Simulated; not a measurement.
# ZrTiN2 (P4/mmm): notebook

The runs below take ZrTiN2 through relaxation of cell and atoms, with PBEsol.

Everything below comes from runs of the program. Logs are shortened: lines on timing, memory, paths and dates and some standing lists are left out, and cuts for length are marked.

## 1. The structure

It takes space group P4/mmm (No. 123, tetragonal). The conventional cell has a = 3.159 Å, b = 3.159 Å, c = 4.460 Å, α = 90.00°, β = 90.00°, γ = 90.00°. Around Zr (site symmetry 4/mmm) lie 6 N at 2.23 Å. Ti (site symmetry 4/mmm) has 6 N at 2.23 Å as nearest neighbours. Around N (site symmetry 4/mmm) lie 2 Ti at 2.23 Å and 4 Zr at 2.23 Å. N (site symmetry 4/mmm) is surrounded by 2 Zr at 2.23 Å and 4 Ti at 2.23 Å.

The cell comes from a database or a generator and needn't be the stable form of this composition.

## 2. Relaxation of cell and atoms, PBEsol

input.yaml reads:

```yaml
crystal:
  lattice:
    - [3.158743, 0.0, 0.0]
    - [0.0, 3.158743, 0.0]
    - [0.0, 0.0, 4.459663]
  atoms:
    - { symbol: Zr, position: [0.0, 0.0, 0.0] }
    - { symbol: Ti, position: [0.5, 0.5, 0.5] }
    - { symbol: "N", position: [0.5, 0.5, 0.0] }
    - { symbol: "N", position: [0.0, 0.0, 0.5] }
kpoints:
  mp_grid: { grid: [8, 8, 6] }
scf:
  occupations: { method: fermi_dirac, width: 0.05 }
hamiltonian:
  xc: pbesol
  pseudopotentials: { kind: all_electron, lapw: { basis_error: 0.002 } }
output:
  forces: true
  stress: true
relax:
  f_tol: 0.01
  max_steps: 60
  cell: {}
```

Potentials or basis: all-electron LAPW, scalar-relativistic.

Started as:

```console
$ dft run input.yaml --threads 2 --pin off --max-ram 8192MiB --backend cpu --events-out ev --progress --plain --runs-dir out
```

Log:

```text
Warning: RAYON_NUM_THREADS=2 ignored (pool sized by the plan → 2); use --threads N
The last accepted step is kept in <dir> (removed where the run ends without a failure and the disk answers)
LAPW: plane waves up to 8.915 Å⁻¹, error target 2.0e-3 eV per atom; small_component_spin mean_spin; N in spheres of 0.973 Å, 7 of its electrons in bands, Dirac shells []; Ti in spheres of 1.190 Å, 18 of its electrons in bands, Dirac shells []; Zr in spheres of 1.190 Å, 30 of its electrons in bands, Dirac shells [] (how accurate: hamiltonian.pseudopotentials.lapw.basis_error, Limitations)
Engine: dft, aarch64-unknown-linux-gnu
Pseudopotentials: kind: all_electron
Pseudopotential: Zr, LAPW, valence charge 30, lapw/all_electron/scalar/gaussian/Zr, Koelling and Harmon's equation, gaussian nucleus
Pseudopotential: Ti, LAPW, valence charge 18, lapw/all_electron/scalar/gaussian/Ti, Koelling and Harmon's equation, gaussian nucleus
Pseudopotential: N, LAPW, valence charge 7, lapw/all_electron/scalar/gaussian/N, Koelling and Harmon's equation, gaussian nucleus
Functional definition: PBEsol
  exchange = pbesol_x
  correlation = pbesol_c
Crystal: 4 atoms, lattice volume = 44.497 Å³
Basis set: ecut = 302.7998171585271 eV, 537 PW (Γ), exchange–correlation at level 2
Bands: 38, of which v1, the nominal top of the filled ones, is band 31 counted from 1 (30 counted from 0)
Symmetry: 16 space group operations
Space group: P4/mmm (ITA 123), of the structure as read, at distance tolerance 3.5e-5 Å
k-points: 60 of 384
Non-local potential: Zr, projectors of the file, none
Non-local potential: Ti, projectors of the file, none
Non-local potential: N, projectors of the file, none
Initial density: superposition of atomic densities (chi_scale 0.1, normalization cell, long waves kept (reshape's long-wave potential 0.01 eV rms))
Initial wavefunctions: plane waves of lowest kinetic energy (no species holds an atomic orbital)
Functional: x = pbesol(κ = 0.804, μ = 0.12345679012345678), c = pbesol(β = 0.046)
iter 1 solved again at ethr=1.68e-2 eV; its pass at ethr=1.00e-1 eV (dr2=1.04e1 eV) is discarded
SCF iter   1: F=—  HF=-124060.180789 eV  |F-HF|=—  |Δ(HF+E_count)|=         —  Δρ=1.32e-1  dr2=1.04e1  ethr=1.68e-2  ⟨swp⟩=2.0  Hψ=14729  notcnv=0
preconditioner: auto → Kerker (q_TF=auto, 2.883 Å⁻¹)  [metal: Δε(μ)=0.097 eV  Ē_g=11.089 eV  σ=0.050 eV  W_gap=0.41  n_scr=20 (ndim 8)  ℏωp=23.6 eV  f_vac=0.000  D(μ)=1.75/eV (n_scr^D=14)]
SCF iter   2: F=—  HF=-124056.940317 eV  |F-HF|=—  |Δ(HF+E_count)|=    3.24e0  Δρ=4.94e-2  dr2=1.92e0  ethr=1.68e-2  ⟨swp⟩=3.0  Hψ=6461  notcnv=0
SCF iter   3: F=—  HF=-124056.276281 eV  |F-HF|=—  |Δ(HF+E_count)|=   6.64e-1  Δρ=4.15e-2  dr2=1.12e0  ethr=3.09e-3  ⟨swp⟩=3.0  Hψ=7398  notcnv=0
SCF iter   4: F=—  HF=-124056.090231 eV  |F-HF|=—  |Δ(HF+E_count)|=   1.86e-1  Δρ=2.34e-2  dr2=3.44e-1  ethr=1.80e-3  ⟨swp⟩=2.0  Hψ=6350  notcnv=0
SCF iter   5: F=—  HF=-124056.064774 eV  |F-HF|=—  |Δ(HF+E_count)|=   2.55e-2  Δρ=9.05e-3  dr2=5.19e-2  ethr=5.55e-4  ⟨swp⟩=2.0  Hψ=7100  notcnv=0
iter 6 solved again at ethr=7.63e-6 eV; its pass at ethr=8.38e-5 eV (dr2=4.73e-3 eV) is discarded
SCF iter   6: F=—  HF=-124056.046461 eV  |F-HF|=—  |Δ(HF+E_count)|=   1.83e-2  Δρ=2.74e-3  dr2=4.74e-3  ethr=7.63e-6  ⟨swp⟩=2.0  Hψ=11766  notcnv=0
SCF iter   7: F=—  HF=-124056.045586 eV  |F-HF|=—  |Δ(HF+E_count)|=   8.75e-4  Δρ=2.61e-3  dr2=5.36e-3  ethr=7.63e-6  ⟨swp⟩=3.0  Hψ=6876  notcnv=0
SCF iter   8: F=—  HF=-124056.043962 eV  |F-HF|=—  |Δ(HF+E_count)|=   1.62e-3  Δρ=6.99e-4  dr2=3.82e-4  ethr=7.63e-6  ⟨swp⟩=2.0  Hψ=6709  notcnv=0
SCF iter   9: F=—  HF=-124056.043856 eV  |F-HF|=—  |Δ(HF+E_count)|=   1.06e-4  Δρ=1.15e-4  dr2=7.52e-6  ethr=6.16e-7  ⟨swp⟩=2.2  Hψ=6761  notcnv=0
SCF iter  10: F=—  HF=-124056.043852 eV  |F-HF|=—  |Δ(HF+E_count)|=   4.08e-6  Δρ=3.98e-5  dr2=1.00e-6  ethr=1.21e-8  ⟨swp⟩=2.2  Hψ=6764  notcnv=0
SCF iter  11: F=—  HF=-124056.043851 eV  |F-HF|=—  |Δ(HF+E_count)|=   3.27e-7  Δρ=1.45e-5  dr2=1.10e-7  ethr=1.62e-9  ⟨swp⟩=2.0  Hψ=6750  notcnv=0
SCF iter  12: F=-124056.043851 eV  HF=-124056.043851 eV  |F-HF|=5.95e-9  |Δ(HF+E_count)|=   2.14e-8  Δρ=4.92e-6  dr2=1.03e-8  ethr=1.78e-10  ⟨swp⟩=2.1  Hψ=6754  notcnv=0
SCF 1 converged in 12 iterations: F = -124056.043851 eV  dr2 = 1.03e-8
relax step   1: F+E_penalty+E_count = -124056.04385132 eV  Δ(F+E_penalty+E_count) = +0.000e0 eV  max|allowed force component| = 2.021e-30 eV/Å  Δτ_max = 0.0000 Å  P = -9.956 GPa  Ω = 44.497 Å³  (12 SCF iters, accepted)
Crystal: 4 atoms, lattice volume = 42.362 Å³
Basis set: ecut = 312.8887994849798 eV, 537 PW (Γ), exchange–correlation at level 2
Initial density: handed on by an earlier stage of this run
Initial wavefunctions: those handed on with the density
iter 1 solved again at ethr=8.35e-6 eV; its pass at ethr=1.00e-1 eV (dr2=5.18e-3 eV) is discarded
SCF iter   1: F=—  HF=-124056.097587 eV  |F-HF|=—  |Δ(HF+E_count)|=         —  Δρ=2.43e-3  dr2=5.28e-3  ethr=8.35e-6  ⟨swp⟩=3.5  Hψ=11770  notcnv=0
preconditioner: auto → Kerker (q_TF=auto, 2.907 Å⁻¹)  [metal: Δε(μ)=0.037 eV  Ē_g=14.535 eV  σ=0.050 eV  W_gap=0.18  n_scr=20 (ndim 8)  ℏωp=27.9 eV  f_vac=0.000  D(μ)=2.62/eV (n_scr^D=28)]
SCF iter   2: F=—  HF=-124056.096111 eV  |F-HF|=—  |Δ(HF+E_count)|=   1.48e-3  Δρ=1.36e-3  dr2=9.75e-4  ethr=8.35e-6  ⟨swp⟩=2.1  Hψ=6756  notcnv=0
SCF iter   3: F=—  HF=-124056.095626 eV  |F-HF|=—  |Δ(HF+E_count)|=   4.85e-4  Δρ=7.69e-4  dr2=6.42e-4  ethr=1.57e-6  ⟨swp⟩=2.4  Hψ=6777  notcnv=0
SCF iter   4: F=—  HF=-124056.095494 eV  |F-HF|=—  |Δ(HF+E_count)|=   1.32e-4  Δρ=3.82e-4  dr2=1.67e-4  ethr=1.04e-6  ⟨swp⟩=2.0  Hψ=6749  notcnv=0
SCF iter   5: F=—  HF=-124056.095462 eV  |F-HF|=—  |Δ(HF+E_count)|=   3.16e-5  Δρ=1.88e-4  dr2=3.84e-5  ethr=2.69e-7  ⟨swp⟩=2.0  Hψ=6750  notcnv=0
iter 6 solved again at ethr=4.29e-9 eV; its pass at ethr=6.19e-8 eV (dr2=2.66e-6 eV) is discarded
SCF iter   6: F=—  HF=-124056.095452 eV  |F-HF|=—  |Δ(HF+E_count)|=   1.04e-5  Δρ=4.83e-5  dr2=2.65e-6  ethr=4.29e-9  ⟨swp⟩=2.0  Hψ=11415  notcnv=0
SCF iter   7: F=—  HF=-124056.095451 eV  |F-HF|=—  |Δ(HF+E_count)|=   4.53e-7  Δρ=2.55e-5  dr2=2.60e-7  ethr=4.28e-9  ⟨swp⟩=2.0  Hψ=6752  notcnv=0
SCF iter   8: F=-124056.095451 eV  HF=-124056.095451 eV  |F-HF|=5.65e-8  |Δ(HF+E_count)|=   2.51e-8  Δρ=7.93e-6  dr2=4.66e-8  ethr=4.19e-10  ⟨swp⟩=2.0  Hψ=6749  notcnv=0
SCF 2 converged in 8 iterations: F = -124056.095451 eV  dr2 = 4.66e-8
relax step   2: F+E_penalty+E_count = -124056.09545106 eV  Δ(F+E_penalty+E_count) = -5.160e-2 eV  max|allowed force component| = 4.240e-30 eV/Å  Δτ_max = 0.0000 Å  P = +2.782 GPa  Ω = 42.362 Å³  (8 SCF iters, accepted)
Crystal: 4 atoms, lattice volume = 42.810 Å³
Basis set: ecut = 310.70159030328034 eV, 537 PW (Γ), exchange–correlation at level 2
iter 1 solved again at ethr=3.80e-7 eV; its pass at ethr=1.00e-1 eV (dr2=2.35e-4 eV) is discarded
SCF iter   1: F=—  HF=-124056.099158 eV  |F-HF|=—  |Δ(HF+E_count)|=         —  Δρ=5.23e-4  dr2=2.32e-4  ethr=3.80e-7  ⟨swp⟩=4.0  Hψ=11869  notcnv=0
preconditioner: auto → Kerker (q_TF=auto, 2.902 Å⁻¹)  [metal: Δε(μ)=0.045 eV  Ē_g=14.428 eV  σ=0.050 eV  W_gap=0.22  n_scr=20 (ndim 8)  ℏωp=27.8 eV  f_vac=0.000  D(μ)=2.67/eV (n_scr^D=28)]
SCF iter   2: F=—  HF=-124056.099091 eV  |F-HF|=—  |Δ(HF+E_count)|=   6.66e-5  Δρ=2.92e-4  dr2=4.54e-5  ethr=3.74e-7  ⟨swp⟩=2.1  Hψ=6760  notcnv=0
SCF iter   3: F=—  HF=-124056.099068 eV  |F-HF|=—  |Δ(HF+E_count)|=   2.30e-5  Δρ=1.63e-4  dr2=2.87e-5  ethr=7.33e-8  ⟨swp⟩=2.4  Hψ=6783  notcnv=0
SCF iter   4: F=—  HF=-124056.099059 eV  |F-HF|=—  |Δ(HF+E_count)|=   8.69e-6  Δρ=7.82e-5  dr2=6.79e-6  ethr=4.62e-8  ⟨swp⟩=2.0  Hψ=6750  notcnv=0
SCF iter   5: F=—  HF=-124056.099058 eV  |F-HF|=—  |Δ(HF+E_count)|=   1.24e-6  Δρ=4.01e-5  dr2=1.79e-6  ethr=1.10e-8  ⟨swp⟩=2.0  Hψ=6750  notcnv=0
iter 6 solved again at ethr=2.22e-10 eV; its pass at ethr=2.89e-9 eV (dr2=1.38e-7 eV) is discarded
SCF iter   6: F=—  HF=-124056.099058 eV  |F-HF|=—  |Δ(HF+E_count)|=   3.11e-7  Δρ=1.05e-5  dr2=1.37e-7  ethr=2.22e-10  ⟨swp⟩=2.0  Hψ=11415  notcnv=0
SCF iter   7: F=-124056.099058 eV  HF=-124056.099058 eV  |F-HF|=7.89e-9  |Δ(HF+E_count)|=   2.73e-8  Δρ=5.60e-6  dr2=1.14e-8  ethr=2.21e-10  ⟨swp⟩=2.0  Hψ=6752  notcnv=0
SCF 3 converged in 7 iterations: F = -124056.099058 eV  dr2 = 1.14e-8
relax step   3: F+E_penalty+E_count = -124056.09905789 eV  Δ(F+E_penalty+E_count) = -3.607e-3 eV  max|allowed force component| = 1.183e-30 eV/Å  Δτ_max = 0.0000 Å  P = -0.176 GPa  Ω = 42.810 Å³  (7 SCF iters, accepted)
[... 9 lines left out ...]
relax step   4: F+E_penalty+E_count = -124056.09907643 eV  Δ(F+E_penalty+E_count) = -1.854e-5 eV  max|allowed force component| = 4.536e-30 eV/Å  Δτ_max = 0.0000 Å  P = -0.004 GPa  Ω = 42.783 Å³  (4 SCF iters, accepted)
iter 1 solved again at ethr=1.24e-10 eV; its pass at ethr=1.00e-1 eV (dr2=7.70e-8 eV) is discarded
SCF iter   1: F=—  HF=-124056.099079 eV  |F-HF|=—  |Δ(HF+E_count)|=         —  Δρ=1.14e-5  dr2=7.79e-8  ethr=1.24e-10  ⟨swp⟩=3.2  Hψ=11353  notcnv=0  reapply=1
SCF iter   2: F=-124056.099076 eV  HF=-124056.099076 eV  |F-HF|=1.40e-8  |Δ(HF+E_count)|=   2.70e-6  Δρ=6.84e-6  dr2=2.69e-8  ethr=1.24e-10  ⟨swp⟩=3.0  Hψ=6885  notcnv=0
SCF 5 converged in 2 iterations: F = -124056.099076 eV  dr2 = 2.69e-8
relax step   5: F+E_penalty+E_count = -124056.09907640 eV  Δ(F+E_penalty+E_count) = +3.687e-8 eV  max|allowed force component| = 1.824e-30 eV/Å  Δτ_max = 0.0000 Å  P = -0.004 GPa  Ω = 42.783 Å³  stress off target by 4.35e-2 GPa  SCF on the basis re-selected at this cell (its energy is not comparable with the rows above)  (2 SCF iters)
basis re-selected at this cell: Δ(F+E_penalty+E_count) = +3.687e-8 eV, ΔP = +0.000 GPa vs the last step (what re-selecting the basis moved, after the strain that the cell walked since its last selection, with what the two solves' SCF thresholds leave and, on support functions, any second-order correction that the steps lacked; it is no measure of the basis error at this ecutwfc). This SCF's stress stands 4.35e-2 GPa from its target on what of the cell is left free (relax.cell.stress_tol is 5.00e-2 GPa) and its largest allowed force component is 1.82e-30 eV/Å (relax.f_tol is 1.00e-2 eV/Å): within both
SCF converged after 2 iterations
Free energy (F): -124056.099076 eV
Harris-Foulkes:  -124056.099076 eV  (|F-HF|=1.40e-8)
Internal energy: -124056.078463 eV  (E = F + TS)
E sigma→0 (E₀):  -124056.088770 eV
Entropy (-TS):   -0.020613 eV (-5.153 meV/atom)
Fermi energy:    18.556903 eV
--- Per-component energies (eV) ---
  E_band       = -8042.367318
  E_kinetic    = 127479.645870
  E_xc         = -4544.536734
  E_electrostatic = -246991.187600  (all electrons and nuclei)
  E_smearing   = -0.020613  (= −TS)
  E_closure    = 0.000000  (closes the sum)
  E_atoms      = -124016.423388  (free atoms, spherical and without spin; not in F)
  Σ components = -124056.099076   (vs F -124056.099076, Δ=0.00e0)
  Basis errors (estimates in eV, not in F): energy 5.8e-4 per atom: plane waves 5.2e-4 (3.0e-4 summed), levels above the bands 2.4e-30, relativity 2.2e-8, radial functions 6.1e-5, core shells 7.4e-7; eigenvalues (radial functions only) 3.5e-6; not estimated: angular momenta, meshes, grids; target (lapw.basis_error) 2.0e-3; muffin-tin radii N 0.960 Å, Ti 1.174 Å, Zr 1.174 Å
--- Forces (eV/Å), atoms counted from 1 ---
  atom   1  Zr     0.00000000    -0.00000000     0.00000000
  atom   2  Ti    -0.00000000    -0.00000000     0.00000000
  atom   3  N     -0.00000000     0.00000000     0.00000000
  atom   4  N     -0.00000000    -0.00000000     0.00000000
  max |Σ_I F_I| component: 5.32e-30 eV/Å
--- Stress (GPa, compression-positive) ---
       -0.027426       0.000000       0.000000
        0.000000      -0.027426       0.000000
        0.000000       0.000000       0.043500
  P = ⅓ Tr σ = -0.0038 GPa (-0.038 kbar)
--- Relaxed structure (4 steps of the walk, 4 accepted, 1 SCFs on fresh bases) ---
  F+E_penalty+E_count = -124056.09907640 eV   max|allowed force component| = 1.824e-30 eV/Å   (the final SCF, on the basis selected at the relaxed cell)
  cell:  # Å, volume = 42.7835 Å³
    - [3.1161009533219532, -3.3798840911449426e-34, 0.0]
    - [-3.3798840911449426e-34, 3.1161009533219532, 0.0]
    - [0.0, 0.0, 4.406084353309043]
  atoms:
    - { symbol: Zr, position: [-9.52678181828992e-37, 5.917024644953506e-37, 0.0] }
    - { symbol: Ti, position: [0.5, 0.5, 0.5] }
    - { symbol: N, position: [0.5, 0.5, 0.0] }
    - { symbol: N, position: [-1.3635206477427448e-35, 1.153633735808545e-37, 0.5] }
```

Wall time 56 s (2 threads of Arm Neoverse V1, shared host); peak memory 0.52 GiB.

What came out:

```
Free energy                            : -124056.0991 eV
Relaxed volume                         : 10.70 Å³/atom
Relaxed cell                           : a = 3.116 Å, b = 3.116 Å, c = 4.406 Å, α = 90.00°, β = 90.00°, γ = 90.00°
Space group after relaxing (to 0.05 Å) : P4/mmm (No. 123)
Energy gained by relaxing              : 13.8 meV/atom
Ionic steps                            : 5
Pressure after relaxing                : 0.0 GPa
```

The path:
| step | energy change (eV) | largest force (eV/Å) | volume (Å³) |
| --- | --- | --- | --- |
| 1 | 0.0000 | 0.0000 | 44.50 |
| 2 | -0.0516 | 0.0000 | 42.36 |
| 3 | -0.0552 | 0.0000 | 42.81 |
| 4 | -0.0552 | 0.0000 | 42.78 |
| 5 | -0.0552 | 0.0000 | 42.78 |

Final structure:
```yaml
crystal:
  lattice:
    - [3.11610, 0.00000, 0.00000]
    - [0.00000, 3.11610, 0.00000]
    - [0.00000, 0.00000, 4.40608]
  atoms:
    - { symbol: Zr, position: [0.00000, 0.00000, 0.00000] }
    - { symbol: Ti, position: [0.50000, 0.50000, 0.50000] }
    - { symbol: N, position: [0.50000, 0.50000, 0.00000] }
    - { symbol: N, position: [0.00000, 0.00000, 0.50000] }
```

## 3. Relaxation of cell and atoms, PBEsol, target pressure 5 GPa, at which the enthalpy is minimised

Edit input.yaml of step 2 so:

```diff
@@ -23,2 +23,2 @@
   max_steps: 60
-  cell: {}
+  cell: { p_target: 5 }
```

Potentials or basis: all-electron LAPW, scalar-relativistic.

Started as:

```console
$ dft run input.yaml --threads 2 --pin off --max-ram 8192MiB --backend cpu --events-out ev --progress --plain --runs-dir out
```

Wall time 59 s (2 threads of Arm Neoverse V1, shared host); peak memory 0.52 GiB.

Results (log left out):

| Property | Result |
| --- | --- |
| Free energy | -124056.0877 eV |
| Relaxed volume | 10.51 Å³/atom |
| Relaxed cell | a = 3.098 Å, b = 3.098 Å, c = 4.380 Å, α = 90.00°, β = 90.00°, γ = 90.00° |
| Space group after relaxing (to 0.05 Å) | P4/mmm (No. 123) |
| Energy change on relaxing (the enthalpy is what falls) | -11.0 meV/atom |
| Ionic steps | 5 |
| Pressure after relaxing | 5.0 GPa |

The path:
```tsv
step	energy change (eV)	largest force (eV/Å)	volume (Å³)
1	0.0000	0.0000	44.50
2	-0.0093	0.0000	41.32
3	-0.0458	0.0000	42.11
4	-0.0439	0.0000	42.04
5	-0.0439	0.0000	42.04
```

Final structure:
```
CELL_PARAMETERS angstrom
3.09805 0.00000 0.00000
0.00000 3.09805 0.00000
0.00000 0.00000 4.38048
ATOMIC_POSITIONS crystal
Zr 0.00000 0.00000 0.00000
Ti 0.50000 0.50000 0.50000
N 0.50000 0.50000 0.00000
N 0.00000 0.00000 0.50000
```

## 4. Relaxation of cell and atoms, PBEsol, target pressure 10 GPa, at which the enthalpy is minimised

Edit input.yaml of step 3 so:

```diff
@@ -23,2 +23,2 @@
   max_steps: 60
-  cell: { p_target: 5 }
+  cell: { p_target: 10 }
```

Started as:

```console
$ dft run input.yaml --threads 2 --pin off --max-ram 8192MiB --backend cpu --events-out ev --progress --plain --runs-dir out
```

Run time: 65 s. Hardware: 2 threads of Arm Neoverse V1, shared host; peak memory 0.52 GiB.

It converged, with:

```yaml
Free_energy: -124056.0560 eV
Relaxed_volume: 10.34 Å³/atom
Relaxed_cell: a = 3.081 Å, b = 3.081 Å, c = 4.357 Å, α = 90.00°, β = 90.00°, γ = 90.00°
Space_group_after_relaxing_to_0.05_Å: P4/mmm (No. 123)
Energy_change_on_relaxing_the_enthalpy_is_what_falls: -3.0 meV/atom
Ionic_steps: 6
Pressure_after_relaxing: 10.0 GPa
```

The path:
| step | energy change (eV) | largest force (eV/Å) | volume (Å³) |
| --- | --- | --- | --- |
| 1 | 0.0000 | 0.0000 | 44.50 |
| 2 | 0.0837 | 0.0000 | 40.29 |
| 3 | -0.0198 | 0.0000 | 41.49 |
| 4 | -0.0125 | 0.0000 | 41.37 |
| 5 | -0.0122 | 0.0000 | 41.36 |
| 6 | -0.0122 | 0.0000 | 41.36 |

Final structure:
```
CELL_PARAMETERS angstrom
3.08116 0.00000 0.00000
0.00000 3.08116 0.00000
0.00000 0.00000 4.35685
ATOMIC_POSITIONS crystal
Zr 0.00000 0.00000 0.00000
Ti 0.50000 0.50000 0.50000
N 0.50000 0.50000 0.00000
N 0.00000 0.00000 0.50000
```

## 5. Relaxation of cell and atoms, PBEsol, target pressure 20 GPa, at which the enthalpy is minimised

Edit input.yaml of step 4 so:

```diff
@@ -23,2 +23,2 @@
   max_steps: 60
-  cell: { p_target: 10 }
+  cell: { p_target: 20 }
```

Started as:

```console
$ dft run input.yaml --threads 2 --pin off --max-ram 8192MiB --backend cpu --events-out ev --progress --plain --runs-dir out
```

Wall time 66 s (2 threads of Arm Neoverse V1, shared host); peak memory 0.52 GiB.

It converged, with:

| Item | Value |
| --- | --- |
| Free energy | -124055.9438 eV |
| Relaxed volume | 10.04 Å³/atom |
| Relaxed cell | a = 3.051 Å, b = 3.051 Å, c = 4.314 Å, α = 90.00°, β = 90.00°, γ = 90.00° |
| Space group after relaxing (to 0.05 Å) | P4/mmm (No. 123) |
| Energy change on relaxing (the enthalpy is what falls) | +25.0 meV/atom |
| Ionic steps | 6 |
| Pressure after relaxing | 20.0 GPa |

Step by step:
```tsv
step	energy change (eV)	largest force (eV/Å)	volume (Å³)
1	0.0000	0.0000	44.50
2	0.4388	0.0000	38.28
3	0.0645	0.0000	40.46
4	0.0995	0.0000	40.16
5	0.1000	0.0000	40.15
6	0.1000	0.0000	40.15
```

Final structure:
```
Zr Ti N
1.0
     3.05094    0.00000    0.00000
     0.00000    3.05094    0.00000
     0.00000    0.00000    4.31377
Zr Ti N
1 1 2
Direct
  0.00000 0.00000 0.00000
  0.50000 0.50000 0.50000
  0.50000 0.50000 0.00000
  0.00000 0.00000 0.50000
```

## 6. Relaxation of cell and atoms, PBEsol, target pressure 30 GPa, at which the enthalpy is minimised

Edit input.yaml of step 5 so:

```diff
@@ -23,2 +23,2 @@
   max_steps: 60
-  cell: { p_target: 20 }
+  cell: { p_target: 30 }
```

Potentials or basis: all-electron LAPW, scalar-relativistic.

Started as:

```console
$ dft run input.yaml --threads 2 --pin off --max-ram 8192MiB --backend cpu --events-out ev --progress --plain --runs-dir out
```

Run time: 66 s. Hardware: 2 threads of Arm Neoverse V1, shared host; peak memory 0.52 GiB.

It converged, with:

```yaml
Free_energy: -124055.7805 eV
Relaxed_volume: 9.78 Å³/atom
Relaxed_cell: a = 3.024 Å, b = 3.024 Å, c = 4.276 Å, α = 90.00°, β = 90.00°, γ = 90.00°
Space_group_after_relaxing_to_0.05_Å: P4/mmm (No. 123)
Energy_change_on_relaxing_the_enthalpy_is_what_falls: +65.8 meV/atom
Ionic_steps: 6
Pressure_after_relaxing: 30.0 GPa
```

The path:
```
step  energy change (eV)  largest force (eV/Å)  volume (Å³)
   1              0.0000                0.0000        44.50
   2              0.4230                0.0000        38.35
   3              0.2355                0.0000        39.26
   4              0.2625                0.0000        39.11
   5              0.2633                0.0000        39.10
   6              0.2633                0.0000        39.10
```

Final structure:
```
Zr Ti N
1.0
     3.02409    0.00000    0.00000
     0.00000    3.02409    0.00000
     0.00000    0.00000    4.27580
Zr Ti N
1 1 2
Direct
  0.00000 0.00000 0.00000
  0.50000 0.50000 0.50000
  0.50000 0.50000 0.00000
  0.00000 0.00000 0.50000
```

## 7. Overview

```tsv
cell	pressure (GPa)
relaxed	0.0
relaxed to 5 GPa	5.0
relaxed to 10 GPa	10.0
relaxed to 20 GPa	20.0
relaxed to 30 GPa	30.0
```

Alike in all rows: task relaxation of cell and atoms; level PBEsol; potentials or basis all-electron LAPW, scalar-relativistic; no spin polarisation; k mesh 8 × 8 × 6; smearing fermi-dirac 0.05 eV; basis error allowed 0.002 eV/atom.

Compare energies only between runs with the same functional and basis.
